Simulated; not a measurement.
A first try at a convergence test of the plane-wave cutoff of TiSeS, space group P3m1, using the program through its Python package.

`tises.extxyz`
```text
3
Lattice="3.48826798 0.0 0.0 -1.74413399 3.02092869 0.0 0.0 0.0 6.18189375" Properties=species:S:1:pos:R:3 pbc="T T T"
Ti   -0.00000002    2.01395247    6.09520382
Se    1.74413401    1.00697622    1.50350258
S     0.00000000    0.00000000    4.76508722
```

Script `tises_ecut.py`:
```python
"""Cutoff test for TiSeS."""

import dft as az
import matplotlib.pyplot as plt

XC = "r2scan"
KGRID = (6, 6, 4)
SMEARING = "fixed"


def main() -> None:
    tises = az.Crystal.from_extxyz("tises.extxyz")

    calc = (
        tises.calculation()
        .functional(XC)
        .kpoints(*KGRID)
        .occupations(SMEARING)
        .stress()
    )

    rows = []
    for value in [250, 350, 450, 550, 650]:
        report = calc.basis(value).run(threads=1).report
        rows.append((value, report["free_energy_ev"] / len(report["lattice"]["sites"]), report["n_iterations"], sum(report["stress_gpa"][i][i] for i in range(3)) / 3, report["n_pw"]))

    print(" cutoff (eV)   F/atom (eV)    iterations       P (GPa)   plane waves")
    for row in rows:
        print(f"{str(row[0]):>12s}  {row[1]:12.5f}  {row[2]:12d}  {row[3]:12.3f}  {row[4]:12d}")

    # the last row is the reference
    for row in rows[:-1]:
        shift = 1000 * (row[1] - rows[-1][1])
        print(f"{row[0]}: {shift:+.2f} meV/atom" + ("  (within 1 meV)" if abs(shift) < 1 else ""))
    plt.figure(figsize=(4.5, 3))
    plt.plot([str(row[0]) for row in rows], [1000 * (row[1] - rows[-1][1]) for row in rows], "o-")
    plt.xlabel("cutoff (eV)")
    plt.ylabel("F - F(last) (meV/atom)")
    plt.tight_layout()
    plt.savefig("ecut.png", dpi=100)


if __name__ == "__main__":
    main()
```

Output of `python tises_ecut.py`:
```text
DeckWarning: basis.ecutwfc = 250 eV is below the records' recommended 500 eV, and the density's cutoff is lower with it unless basis.ecutrho_ratio is high enough to keep the records' density cutoff: compare with a run at a higher cutoff
RunWarning: iter 2: σ=0 fill of 17 bands saw a band overlap (occupied 7.9559 eV > unoccupied 7.6705 eV) — on an unconverged iterate often a transient of an unconverged empty band; one that stands at the close is told there (band_overlap_at_count); if the run fails to converge, the spectrum is likely genuinely metallic [...]
RunWarning: the bands overlap at the fill by count (17 filled at each k-point of a channel): the highest filled level, 8.040125 eV at k-index 0, stands 0.1638 eV over the lowest empty one, 7.876305 eV at k-index 13, so that a fill of the lowest levels lies lower and no gap is reported. A metal, or a carrier in a [...]
DeckWarning: basis.ecutwfc = 350 eV is below the records' recommended 500 eV, and the density's cutoff is lower with it unless basis.ecutrho_ratio is high enough to keep the records' density cutoff: compare with a run at a higher cutoff
DeckWarning: basis.ecutwfc = 450 eV is below the records' recommended 500 eV, and the density's cutoff is lower with it unless basis.ecutrho_ratio is high enough to keep the records' density cutoff: compare with a run at a higher cutoff
 cutoff (eV)   F/atom (eV)    iterations       P (GPa)   plane waves
         250   -2963.67324            10         0.666           597
         350   -2964.16204             8         0.360           967
         450   -2964.16582             8         0.354          1401
         550   -2964.16709             8         0.356          1943
         650   -2964.16756             9         0.358          2443
250: +494.32 meV/atom
350: +5.52 meV/atom
450: +1.74 meV/atom
550: +0.47 meV/atom  (within 1 meV)
```
(Warnings from the package without file and line, shortened, repeats left out.)

No error stopped it. What is wrong with the input all the same?

The fault: fixed occupations, though the bands overlap at this level of theory. The correction:

```diff
--- before
+++ after
@@ -7,3 +7,4 @@
 KGRID = (6, 6, 4)
-SMEARING = "fixed"
+SMEARING = "fermi_dirac"
+WIDTH_EV = 0.05
 
@@ -17,3 +18,3 @@
         .kpoints(*KGRID)
-        .occupations(SMEARING)
+        .occupations(SMEARING, width=WIDTH_EV)
         .stress()
```

After the fix:

```console
$ python tises_ecut.py
DeckWarning: basis.ecutwfc = 250 eV is below the records' recommended 500 eV, and the density's cutoff is lower with it unless basis.ecutrho_ratio is high enough to keep the records' density cutoff: compare with a run at a higher cutoff
DeckWarning: basis.ecutwfc = 350 eV is below the records' recommended 500 eV, and the density's cutoff is lower with it unless basis.ecutrho_ratio is high enough to keep the records' density cutoff: compare with a run at a higher cutoff
DeckWarning: basis.ecutwfc = 450 eV is below the records' recommended 500 eV, and the density's cutoff is lower with it unless basis.ecutrho_ratio is high enough to keep the records' density cutoff: compare with a run at a higher cutoff
 cutoff (eV)   F/atom (eV)    iterations       P (GPa)   plane waves
         250   -2963.67743             8         0.379           597
         350   -2964.16602             8         0.048           967
         450   -2964.16978             8         0.043          1401
         550   -2964.17106             8         0.045          1943
         650   -2964.17153             8         0.047          2443
250: +494.09 meV/atom
350: +5.51 meV/atom
450: +1.74 meV/atom
550: +0.47 meV/atom  (within 1 meV)
```
(Warnings from the package without file and line.)

Caveats:
- Spin is left out of this run.
- For a metal this k-point mesh is coarse: on a finer one energies can move by several to tens of meV an atom and pressures by half a GPa or more, differences at one mesh by less.
- Pressure is positive in compression.
- This cell is a computed structure, which may not be the phase found in nature.
- Shifts are counted from the last row, which is itself no proven limit.
- Timing: 38 s on 1 thread of Intel(R) Xeon(R) Platinum 8259CL CPU @ 2.50GHz (Skylake/Cascade Lake), with other jobs on the host, peak memory 0.69 GiB.
